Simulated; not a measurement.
## ZrO2 with Ti replacing Zr: Gradients around a point defect

Defect: Ti replacing Zr, neutral cell, 48 atoms; a supercell of ZrO2 (baddeleyite type, P2_1/c) built from a refined structure from the COD, with the ions relaxed around the defect (PBE).

```cif
data_structure
_symmetry_space_group_name_H-M 'P 1'
_symmetry_Int_Tables_number 1
_cell_length_a 9.5116
_cell_length_b 8.5476
_cell_length_c 9.5116
_cell_angle_alpha 110.811
_cell_angle_beta 113.593
_cell_angle_gamma 108.187
_cell_volume 561.59
loop_
_atom_site_label
_atom_site_type_symbol
_atom_site_fract_x
_atom_site_fract_y
_atom_site_fract_z
_atom_site_occupancy
Ti1 Ti 0.12835 0.23304 0.15485 1
Zr2 Zr 0.62776 0.74214 0.15863 1
Zr3 Zr 0.62521 0.24274 0.65885 1
Zr4 Zr 0.12690 0.74372 0.66066 1
Zr5 Zr 0.41291 0.50424 0.62767 1
Zr6 Zr 0.91839 0.00959 0.63613 1
Zr7 Zr 0.91857 0.50181 0.13228 1
Zr8 Zr 0.41560 0.00633 0.13365 1
Zr9 Zr 0.87473 0.75902 0.84346 1
Zr10 Zr 0.37474 0.25733 0.84086 1
Zr11 Zr 0.37288 0.75251 0.33978 1
Zr12 Zr 0.87439 0.25670 0.33862 1
Zr13 Zr 0.58354 0.49605 0.36899 1
Zr14 Zr 0.08412 0.99313 0.36530 1
Zr15 Zr 0.08403 0.49269 0.86800 1
Zr16 Zr 0.58495 0.99394 0.86779 1
O17 O 0.32758 0.20699 0.19818 1
O18 O 0.83986 0.70663 0.19804 1
O19 O 0.83806 0.20552 0.70251 1
O20 O 0.33796 0.70566 0.70187 1
O21 O 0.49501 0.54336 0.88099 1
O22 O 0.00146 0.05553 0.89457 1
O23 O 0.99155 0.54451 0.38238 1
O24 O 0.49288 0.04378 0.38154 1
O25 O 0.66122 0.79378 0.79665 1
O26 O 0.16141 0.29360 0.79785 1
O27 O 0.16019 0.79044 0.29317 1
O28 O 0.65791 0.29277 0.29886 1
O29 O 0.50583 0.45662 0.11851 1
O30 O 0.00778 0.96571 0.11859 1
O31 O 0.00497 0.45618 0.61843 1
O32 O 0.50207 0.95528 0.61658 1
O33 O 0.61832 0.46310 0.60303 1
O34 O 0.11867 0.96356 0.60330 1
O35 O 0.12015 0.45355 0.10627 1
O36 O 0.61741 0.96376 0.10420 1
O37 O 0.13860 0.28549 0.39498 1
O38 O 0.64081 0.78781 0.40486 1
O39 O 0.63923 0.28617 0.90387 1
O40 O 0.13939 0.78802 0.90580 1
O41 O 0.38385 0.53657 0.39846 1
O42 O 0.88489 0.03822 0.39867 1
O43 O 0.88347 0.53690 0.89822 1
O44 O 0.38237 0.03730 0.89860 1
O45 O 0.86174 0.71996 0.60121 1
O46 O 0.35894 0.21335 0.59398 1
O47 O 0.35961 0.71291 0.09549 1
O48 O 0.85973 0.21202 0.09481 1
```

Atom numbers follow the list; atoms alike are taken as one site, whose name carries the number of the first.

The defect sits at fractional position (0.1284, 0.2330, 0.1548).

Computed with an electronic-structure code: DFT, PBE, plane waves and PAW (field gradients read without the response of the frozen cores, which leaves them typically 4 to 6 % off), scalar-relativistic, 420 eV cutoff, Γ-centred 3×4×3 k-points, Fermi–Dirac smearing 0.01 eV.

C_Q = eQV_zz/h, which is 24.18 MHz for Q = 1 b and V_zz = 10²¹ V/m²; η = (V_xx − V_yy)/V_zz.

Moments used: Q(47Ti) = 302.0 mb; Q(17O) = -25.58 mb; Q(91Zr) = -176.0 mb.

Question: List the sites by distance from the defect with their parameters.

Answer: The run is not spin-polarised.

| site | atoms alike | distance (Å) | to the next image (Å) | V_zz (10²¹ V/m²) | η | C_Q (MHz) |
| --- | --- | --- | --- | --- | --- | --- |
| Ti | 1 | 0.00 | 8.55 | 3.17 | 0.11 | 23.2 |
| O17 | 1 | 1.87 | 7.73 | 2.67 | 0.45 | -1.65 |
| O22 | 1 | 1.92 | 7.04 | 2.54 | 0.47 | -1.57 |
| O30 | 1 | 2.04 | 6.81 | 2.25 | 0.57 | -1.39 |
| O35 | 1 | 2.11 | 6.49 | -2.06 | 0.95 | 1.27 |
| O37 | 1 | 2.12 | 7.44 | 1.94 | 0.62 | -1.20 |
| O41 | 1 | 2.30 | 6.31 | 0.91 | 0.31 | -0.562 |
| O48 | 1 | 2.32 | 7.26 | 1.86 | 0.56 | -1.15 |
| Zr9 | 1 | 3.27 | 5.95 | 6.41 | 0.28 | -27.3 |
| Zr14 | 1 | 3.38 | 6.29 | 5.22 | 0.27 | -22.2 |
| Zr13 | 1 | 3.40 | 6.13 | 5.84 | 0.51 | -24.9 |
| Zr5 | 1 | 3.44 | 5.86 | 6.07 | 0.35 | -25.8 |
| Zr2 | 1 | 5.30 | 5.32 | 5.56 | 0.09 | -23.7 |
| O21 | 1 | 5.37 | 5.67 | 1.22 | 0.64 | -0.757 |

The nearest sites are listed, then the nearest (where missing) and the farthest of each element: 14 of 48 sites, with |V_zz| up to 6.51 on the others.

In the pure host the sites of O and Zr aren't cubic and carry a gradient already, which isn't given here, so their values aren't the defect's effect alone.

The impurity has 7 O at 1.87–2.32 Å.

The defect repeats with the cell of 48 atoms, so it feels its images. Zr2 and O21 lie about as near to a second image as to the first, so V_zz and η there (zeros too) aren't those beside a lone defect. Without spin–orbit coupling (the program notes it for Zr) the gradients can shift by some per cent, and by up to a factor of two, as the program warns. Where η is near 1 the sign of V_zz means little.

The relaxation (7 steps) took 8.1 min of wall time (31 min of CPU time) and 4.5 GiB at its peak, on 4 threads of Intel Xeon Platinum 8259CL CPU @ 2.50GHz (Skylake/Cascade Lake) (x86_64; 4 cores open to the job, memory cap 8.0 GiB, no GPU), a shared host with a load of 0.6 a core.
